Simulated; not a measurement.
Crystal: TlFe2S2.

```
Tl Fe S
1.0
    -1.81301    1.81301    7.26446
     1.81301   -1.81301    7.26446
     1.81301    1.81301   -7.26446
Tl Fe S
1 2 2
Cartesian
  0.0000 0.0000 0.0000
  1.8130 0.0000 3.6322
  0.0000 1.8130 3.6322
  0.0000 0.0000 5.1246
  0.0000 0.0000 9.4043
```

The cell comes from a database or a generator and needn't be the stable form of this composition.

Base run:

```yaml
Program: an electronic-structure code
Functional: PBE
Potentials_or_basis: built-in PAW
Cutoff: "420 eV (not typed: the program's choice for these potentials)"
k_mesh: 9 × 9 × 9
Occupations: fermi-dirac, width 0.05 eV
Spin: collinear spin, ferromagnetic start
Starting_moments: "[0.0, 1.5, 1.5, 0.0, 0.0] μB"
Fixed_moment: 3 μB
```

Its results: pressure -6.5 GPa; site moments Tl +0.04; Fe +1.41; S -0.01 μB; largest force 1.678 eV/Å.

Q: The run is repeated on the same cell with these changes: fixed moment from 3 μB to 9 μB; moments at the start from [0.0, 1.5, 1.5, 0.0, 0.0] to [0.0, 4.5, 4.5, 0.0, 0.0]. What comes out?

A: Pressure 10.7 GPa; site moments Tl +0.34; Fe +3.31; S +0.38 μB; largest force 0.070 eV/Å.

Caveats: the total moment is fixed, so each spin has its own Fermi level; only a ferromagnetic start was run, and an antiferromagnetic order may lie lower in energy; the thresholds are loose for stress; forces of over 1 eV/Å show positions far from the minimum, so gaps and moduli don't describe the material at rest (some runs).

Of two timed runs behind this (PBE single point; inputs of 5 atoms), the shorter took 16 s of wall time and the longer 17 s, on 2 threads of Arm Neoverse V1. Launch command: `dft run input.yaml --threads 2 --pin off --max-ram 5632MiB --backend cpu --events-out ev --progress --plain --runs-dir out`. The hosts were shared, so the times are rough. The program was a development build.
